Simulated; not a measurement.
# Rb3Sb2Au3, settings compared

Run with:

```bash
dft run input.yaml --threads 1 --pin off --max-ram 2560MiB --backend cpu --events-out ev --progress --plain --runs-dir out
```

The input file (plane waves):

```yaml
crystal:
  lattice:
    - [3.254623, 5.637171, 0.0]
    - [-3.254623, 5.637171, 0.0]
    - [-3.254623, 1.879053, 7.304338]
  atoms:
    - { symbol: Rb, position: [0.5, 0.0, 0.5] }
    - { symbol: Rb, position: [0.0813, 0.8374, 0.2439] }
    - { symbol: Rb, position: [0.9187, 0.1626, 0.7561] }
    - { symbol: Au, position: [0.5, 0.5, 0.0] }
    - { symbol: Au, position: [0.0, 0.5, 0.0] }
    - { symbol: Au, position: [0.5, 0.0, 0.0] }
    - { symbol: Sb, position: [0.2471, 0.5058, 0.7413] }
    - { symbol: Sb, position: [0.7529, 0.4942, 0.2587] }
  symmetry: { tolerance: 0.0003 }
kpoints:
  mp_grid: { grid: [4, 4, 4], shift: [0, 0, 0] }
magnetization:
  spin_polarized: false
scf:
  occupations: { method: fermi_dirac }
hamiltonian:
  pseudopotentials: { kind: paw }
  xc: r2scan
basis:
  ecutwfc: 500
output:
  forces: true
  stress: true
  eigenvalues: true
```

Origin of the cell: a database entry, scaled a little.

The smearing width isn't typed, so it takes its default of 0.1 eV.

Output of this run (shortened):

```
Warning: crystal.lattice misses the space group found at crystal.symmetry.tolerance 3.0e-4 in a digit that the deck types, which is why this is a warning: making the lattice exact moves one o […]
Pseudopotentials: kind: paw
Pseudopotential: Rb, paw, valence charge 9, recommended cutoff 500 eV (meta_gga), Rb.paw
Pseudopotential: Au, paw, valence charge 19, recommended cutoff 500 eV (meta_gga), Au.paw
Pseudopotential: Sb, paw, valence charge 15, recommended cutoff 500 eV (meta_gga), Sb.paw
Functional definition: r2SCAN
  exchange = r2scan_x(k0 = k0, k1 = k1, a1 = a1)
  correlation = r2scan_c
Crystal: 8 atoms, lattice volume = 268.023 Å³
Basis set: ecut = 500 eV, 6819 PW (Γ), exchange–correlation on 192×192×240 points (64 copies of the dense FFT grid, shifted against one another)
Bands: 69, of which v1, the nominal top of the filled ones, is band 57 counted from 1 (56 counted from 0)
[… 12 lines left out …]
Initial density: superposition of atomic densities (neutral atoms: chi_scale 0, normalization atom), corrected by the library's trained network
Functional: x = r2scan, c = r2scan; τ floored in thin density (d = 2e-4 eV/Å³)
SCF iter   1: F=—  HF=-62327.132746 eV  Δρ=6.72e-3  dr2=1.47e-1  dr2_τ=4.67e-2  defer=5
SCF iter   2: F=—  HF=-62327.152687 eV  Δρ=2.51e-3  dr2=9.53e-3  dr2_τ=5.51e-3  defer=28
SCF iter   3: F=—  HF=-62327.155261 eV  Δρ=1.30e-3  dr2=3.21e-3  dr2_τ=2.09e-4  defer=28
SCF iter   4: F=—  HF=-62327.155747 eV  Δρ=1.81e-4  dr2=1.09e-4  dr2_τ=4.38e-6  defer=28
SCF iter   5: F=—  HF=-62327.155794 eV  Δρ=5.03e-5  dr2=1.15e-5  dr2_τ=5.27e-7  defer=28
SCF iter   6: F=—  HF=-62327.155727 eV  Δρ=1.33e-5  dr2=5.34e-7  dr2_τ=4.83e-8  defer=28
SCF iter   7: F=—  HF=-62327.155728 eV  Δρ=4.57e-6  dr2=1.06e-7  dr2_τ=3.25e-9
SCF iter   8: F=-62327.155728 eV  HF=-62327.155728 eV  Δρ=9.66e-7  dr2=3.96e-9  dr2_τ=2.21e-10
SCF 1 converged in 8 iterations: F = -62327.155728 eV  dr2 = 3.96e-9
SCF converged after 8 iterations
Free energy (F): -62327.155728 eV
Harris-Foulkes:  -62327.155728 eV  (|F-HF|=1.56e-9)
Internal energy: -62327.155424 eV  (E = F + TS)
E sigma→0 (E₀):  -62327.155576 eV
Entropy (-TS):   -0.000304 eV (-0.038 meV/atom)
Fermi energy:    8.337740 eV
--- Per-component energies (eV) ---
  E_band       = -1928.781380
  E_kinetic    = 2812.887827
  E_local      = -16903.299756  (includes V_loc(G=0)·N_el)
  E_nonlocal   = 1469.229975
  E_hartree    = 7215.785038
  E_xc         = -1284.168899
  E_vxc        = -1582.774594  (∫ρ·V_xc dr)
  E_paw        = -46305.343392  (= ΣΔE_a)
  E_vpaw       = -2259.891897  (= ΣTr[D̂ρ^β])
  E_aug_tail   = 0.002178  (compensation charges beyond the density's cutoff)
  E_vtau       = 103.491525  (kinetic-family band-sum trace: ∫τ·v_τ [+ j·A + Jᵃ·Aᵃ] dr)
  E_ewald      = -9332.290714
  E_core_change = 0.042321  (= ΣΔE_core)
  E_smearing   = -0.000304  (= −TS)
  Σ components = -62327.155728   (vs F -62327.155728, Δ=0.00e0)
--- Forces (eV/Å), atoms counted from 1 ---
  atom   1  Rb     0.000000     0.000000     0.000000
[… 2 lines left out …]
  atom   4  Au     0.000000     0.000000     0.000000
  atom   5  Au     0.000000     0.000000     0.000000
  atom   6  Au     0.000000    -0.000000    -0.000000
  atom   7  Sb     0.000000     0.000000    -0.047726
  atom   8  Sb    -0.000000    -0.000000     0.047726
  max |Σ_I F_I| component: 2.08e-17 eV/Å
--- Stress (GPa, compression-positive) ---
        0.177903      -0.000000       0.000000
       -0.000000       0.177903       0.000000
        0.000000       0.000000       0.114147
  P = ⅓ Tr σ = 0.1567 GPa (1.567 kbar)
```

The same input was run again with these changes:

1. `basis.ecutwfc` 500 → "22.0 Ry"
2. `kpoints.mp_grid.grid` [4, 4, 4] → [3, 3, 3]; `scf.occupations.method` fermi_dirac → cold; `scf.occupations.width` default → 0.1; `hamiltonian.xc` r2scan → pbe
3. `basis.ecutwfc` 500 → "450 eV"; `basis.ecutrho_ratio` default → 8
4. `basis.xc_grid` default → 1

| run | end | SCF iterations | P (GPa) | max force component (eV/Å) | moment (μB) | ΔE(σ→0) (meV/atom) |
| --- | --- | --- | --- | --- | --- | --- |
| base | converged | 8 | 0.16 | 0.048 | – | 0 |
| 1 | converged | 7 | 0.30 | 0.122 | – | 79.43 |
| 2 | converged | 8 | 1.33 | 0.306 | – | – |
| 3 | converged | 8 | 0.16 | 0.049 | – | 1.31 |
| 4 | converged | 8 | 0.16 | 0.049 | – | -0.03 |

Energies are compared only where functional, datasets, charge and starting cell are the same.

Not properties of the system: run 1 (too coarse or loose: `basis.ecutwfc` = "22.0 Ry"), run 2 (too coarse or loose: `kpoints.mp_grid.grid` = [3, 3, 3]).

Caveats of the base run: no spin-orbit coupling, though heavy elements are present.

Run 1: the cutoff lies below the datasets' advice.
Run 3: the cutoff lies below the datasets' advice.

The base run ran for 13 s of wall time on 1 CPU thread(s) of a shared host, from the program's own first density.
